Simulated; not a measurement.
Sr3SnO under changes of volume

One of the cells (26.844 Å³/atom); the others are scaled copies at fixed shape and fractional positions:

```
Sn Sr O
1.0
     5.12000    0.00000    0.00000
     0.00000    5.12000    0.00000
     0.00000    0.00000    5.12000
Sn Sr O
1 3 1
Direct
  0.00000 0.00000 0.00000
  0.50000 0.50000 0.00000
  0.50000 0.00000 0.50000
  0.00000 0.50000 0.50000
  0.50000 0.50000 0.50000
```

- Program: an electronic-structure code
- Functional: PBE
- Dispersion: D3(BJ)
- Potentials or basis: built-in PAW
- Cutoff: 420 eV (not typed: the program's choice for these potentials)
- k mesh: 5 × 5 × 5
- Occupations: fermi-dirac, width 0.05 eV
- Spin: no spin polarisation

| volume (Å³/atom) | energy over the lowest point (meV/atom) | pressure (GPa) |
| --- | --- | --- |
| 25.233 | ? | ? |
| 25.770 | 4.68 | 1.8 |
| 26.307 | 0.60 | 0.7 |
| 26.844 | 0.00 | -0.3 |
| 27.380 | 2.50 | -1.2 |
| 27.917 | 7.84 | -2.0 |
| 28.454 | 15.65 | -2.7 |

Q: What does the run at 25.233 Å³/atom give?

A: Energy over the lowest point 12.56 meV/atom; pressure 3.0 GPa.

Worked out: A Birch-Murnaghan fit of order 3 (a polynomial in V^(-2/3)) to the other rows has its minimum at 26.67 Å³/atom with B0 = V·E''(V) = 48 GPa and B' = 4.5. It gives 12.66 meV/atom at 25.233 Å³/atom, against the run's 12.56, and -dE/dV = 3.0 GPa, against 3.0.

Energies are extrapolated to zero smearing.

Caveats: pairwise dispersion overbinds metals, which lowers pressure and volume.

Run times: 7 timed runs behind this (PBE+D3(BJ) single point; inputs of 5 atoms) took 1.5 to 2 s of wall time each (median 1.5 s), on 2 threads of Arm Neoverse V1. Launch command: `dft run input.yaml --threads 2 --pin off --max-ram 5120MiB --backend cpu --events-out ev --progress --plain --runs-dir out`. The hosts were shared, and the program was a development build.
